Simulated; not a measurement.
## Run on MnAu (P4/mmm) — compressed by 2 % along z at fixed volume; anisotropy by the force theorem

These are results of an electronic-structure code, DFT, PBE, all-electron PAW with datasets made for the crystal, scalar-relativistic, not measurements.

Command: `dft run input.yaml --threads 2 --pin off --max-ram 4096MiB --backend cpu --events-out ev --progress --plain --runs-dir out`

```yaml
crystal:
  lattice:
    - [3.2403249769, 0.0, 0.0]
    - [0.0, 3.2403249769, 0.0]
    - [0.0, 0.0, 3.1436029086]
  atoms:
    - { symbol: Mn, position: [0.5, 0.5, 0.5], spin: 3.9 }
    - { symbol: Au, position: [0.0, 0.0, 0.0] }
magnetization:
  spin_polarized: true
kpoints:
  mp_grid: { grid: [8, 8, 8] }
scf:
  occupations: { method: fermi_dirac, width: 0.1 }
  lower_state_search: "off"
hamiltonian:
  xc: pbe
  pseudopotentials: { kind: all_electron, datasets: crystal }
output:
  eigenvalues: false
  eigenstates:
    nscf_kmesh: { grid: [12, 12, 12] }
    top_band: c26
    magnetocrystalline_anisotropy:
      directions: [[0.0, 0.0, 1.0], [1.0, 0.0, 0.0], [0.70710678, 0.70710678, 0.0]]
```

The program prints:

```
settings of this run that can trade accuracy for cost: output.eigenvalues: false. Do not mix this run's numbers with those of runs without the same settings; the input reference describes each key
hamiltonian.pseudopotentials.datasets: crystal makes datasets for this crystal and solves the spheres of its atoms anew in each pass: cutoff 290.0 eV, the density's 1160.0 eV; for an error of 0.50 meV an atom under PBE, 1.0 meV for the cell; an energy difference from a run of another recipe may be off by several times the error for the cell, under r2SCAN by more, where some 0.1 meV an atom stays a …
Engine: dft
Pseudopotentials: kind: all_electron
Pseudopotential: Mn, paw, valence charge 15, recommended cutoff 290 eV (normal), crystal/all_electron/pbe/scalar/gaussian/Mn, Koelling and Harmon's equation, gaussian nucleus
Pseudopotential: Au, paw, valence charge 19, recommended cutoff 290 eV (normal), crystal/all_electron/pbe/scalar/gaussian/Au, Koelling and Harmon's equation, gaussian nucleus
Functional definition: PBE
  parameter kappa = 0.804
  parameter beta = 0.06672455060314922
  exchange = pbe_x(kappa = kappa, mu = beta*pi^2/3)
  correlation = pbe_c(beta = beta)
Crystal: 2 atoms, lattice volume = 33.007 Å³
Basis set: ecut = 290 eV, 373 PW (Γ), exchange–correlation on 36×36×36 points (8 copies of the dense FFT grid, shifted against one another)
Bands: 23, of which v1, the nominal top of the filled ones, is band 17 counted from 1 (16 counted from 0)
Symmetry: 16 space group operations
Space group: P4/mmm (ITA 123), of the structure as read, at distance tolerance 3.2e-5 Å
Magnetic group: BNS 123.339 (UNI 999), of the structure as read, at distance tolerance 3.2e-5 Å
k-points: 75 of 512
Non-local potential: Mn, projectors of the file, l = 0: 3, l = 1: 2, l = 2: 2
Non-local potential: Au, projectors of the file, l = 0: 3, l = 1: 2, l = 2: 2
PAW form: soft (Blöchl's): semilocal exchange-correlation on the pseudo side does not see the compensation charge
PAW one-centre angular grid: Mn, 590 points (default); XC on its mesh's 1939 points in the sphere
PAW one-centre angular grid: Au, 590 points (default); XC on its mesh's 1815 points in the sphere
Initial density: superposition of atomic densities (chi_scale 0.1, normalization cell, long waves kept (reshape's long-wave potential 0.00 eV rms))
Starting moments: Σ|m| = 3.9 μB on 1 of 2 sites
Initial wavefunctions: pseudopotential atomic-orbital guess
[...]
By the cutoff:   a pressure is off by up to 0.021 GPa (6 times that energy over an atom's volume, and 0.004 GPa: a bound that held against runs at twice the plane waves)
Past the cutoffs: a stress includes -0.0007 GPa for waves and charges beyond them
In the spheres:  the bands' charges fall short by 1.6e-6 e at most (sound up to 1e-3)
Fermi energy:    19.921098 eV
--- Per-component energies (eV) ---
  E_band       = -397.409234
  E_kinetic    = 300.425777
  E_local      = -2555.000974  (includes V_loc(G=0)·N_el)
  E_nonlocal   = -242.000239
  E_hartree    = 1344.640575
  E_xc         = -104.712323
  E_vxc        = -136.034037  (∫ρ·V_xc dr)
  E_paw        = -552360.586655  (= ΣΔE_a)
  E_vpaw       = -10076.002143  (= ΣTr[D̂ρ^β])
  E_ewald      = -4757.684925
  E_smearing   = -0.040256  (= −TS)
  E_closure    = 9621.919594  (closes the sum)
  Σ components = -548753.039427   (vs F -548753.039427, Δ=0.00e0)
  The terms above E_closure are by the made datasets' own strengths, without shells solved beside the bands.
--- Band table (eV; the first three rows and the last of 150) ---
  k-point 0 ↑: bands = ["-86.1004", "-61.4844", "-37.5115", "-37.5115", "-37.5041", "-30.2215", "-30.2215", "-30.2065", "10.6562", "13.6223", "13.6329", "15.4665", "15.6253", "15.6253", "17.4417", "17.5895", "18.4099", "18.4099", "18.4451", "25.7915", "25.7915"]
  k-point 1 ↑: bands = ["-86.1002", "-61.4841", "-37.5110", "-37.5110", "-37.5099", "-30.2214", "-30.2214", "-30.2112", "10.9393", "13.7337", "13.7826", "15.5380", "15.5694", "15.5694", "17.4722", "17.5061", "18.1795", "18.1795", "18.3584", "25.0359", "26.3870"]
  k-point 2 ↑: bands = ["-86.0999", "-61.4834", "-37.5239", "-37.5097", "-37.5097", "-30.2225", "-30.2210", "-30.2210", "11.7267", "14.0095", "14.2036", "15.4334", "15.4334", "15.7318", "17.1550", "17.6679", "17.7125", "17.7125", "18.1279", "22.3217", "27.9292"]
  k-point 74 ↓: bands = ["-86.0106", "-57.2656", "-37.4389", "-37.4307", "-37.4307", "-26.1109", "-26.1050", "-26.1050", "14.2043", "14.2043", "14.2941", "16.8980", "17.0257", "18.6491", "18.6491", "18.7134", "22.1092", "22.1759", "23.0627", "26.6224", "26.8221"]
settings of this run that can trade accuracy for cost: output.eigenvalues: false. Do not mix this run's numbers with those of runs without the same settings; the input reference describes each key
```

magnetocrystalline_anisotropy.tsv:

```
# direction_x	direction_y	direction_z	energy_mev	energy_tetrahedra_mev	beyond_first_order_mev	atom_0_mev	atom_1_mev	spread_mev	spread_tetrahedra_mev	orbital_0_along_direction_mub	orbital_1_along_direction_mub
# format = dft-magnetocrystalline-anisotropy/3
# nscf_kmesh_grid = 12 12 12
# nscf_kmesh_shift = 0 0 0
# n_bands = 43
# occupation_method = fermi_dirac
# smearing_width_ev = 0.1
# xc_rung = gga
# a1_ang = 3.2403 0 0
# a2_ang = 0 3.2403 0
# a3_ang = 0 0 3.1436
# atom = 0 Mn 0.5 0.5 0.5
# atom = 1 Au 0 0 0
# kernel_functional = own
# kernel_scale = 1.0047
# goldstone_residual = 0.0132
# bands_end_over_fermi_ev = 38.048
# easy_direction_run = 0
# easy_direction_tetrahedra = 0
0	0	1	0	0	0.00014119	0	0	0	0	-0.016349	0.036073
1	0	0	0.054233	0.25367	0.0001549	0.0020755	0.040947	0.82409	1.1793	-0.01496	0.036152
0.70711	0.70711	0	0.046734	0.21326	0.00051296	0.0012532	0.029972	0.75747	0.97523	-0.014816	0.036166
```

Site moments (μB): Mn1 3.90, Au2 0.09. Cell moment 4.07 μB.

The spread over coarser sub-meshes exceeds the differences between directions, so this mesh may not resolve the easy direction.

The magnetic group in the log treats spin as a scalar label, without spin–orbit coupling.

The runs typed with the search for lower states off end where their start leads. The program couldn't verify every level among the many empty bands that the force theorem sums over. These are results for the start and cell typed. The real compound can order otherwise, in a larger cell, or not at all, since semilocal functionals at zero temperature often overstate magnetism.

It took 61 s on 2 threads of Arm Neoverse V2, with other jobs on the host, peak memory 1.1 GiB.
